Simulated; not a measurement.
The system is ThH2.

```
Th H
1.0
    -2.05000    2.05000    2.51500
     2.05000   -2.05000    2.51500
     2.05000    2.05000   -2.51500
Th H
1 2
Direct
  0.00000 0.00000 0.00000
  0.25000 0.75000 0.50000
  0.75000 0.25000 0.50000
```

Base run:

```yaml
Program: an electronic-structure code
Functional: PBE
Potentials_or_basis: built-in PAW
Cutoff: "420 eV (not typed: the program's choice for these potentials)"
k_mesh: 9 × 9 × 9
Occupations: fermi-dirac, width 0.05 eV
Spin: no spin polarisation
```

Its results: band gap on the k mesh none (metal or under the smearing width); pressure -3.3 GPa.

**Question.** After a change of settings the same cell gave: band gap on the k mesh none (metal or under the smearing width); pressure -7.3 GPa. Which change was it?
A. k mesh from 9 × 9 × 9 to 7 × 7 × 7
B. functional from PBE to BLYP
C. functional from PBE to PBEsol
D. functional from PBE to LDA

**Answer.** D.

LDA binds more tightly than PBE, so the same cell stands under less pressure.

Caveats: spin-orbit coupling is left out, which moves the levels of the heavy elements; the PAW data sets come from PBE, with cores solved anew for the run's functional, which leaves a small shift of forces and pressure (some runs).

Run times: 9 timed runs behind this (inputs of 3 atoms) needed 1.8 to 14 s of wall time each (median 2.6 s), on 2 threads of Arm Neoverse V1. Of these: PBE band structure (2 runs), 1.8 to 2.4 s each; PBE band structure with spin-orbit coupling, 14 s. Each time covers all that its run computed. The hosts were shared, and the program was a development build.
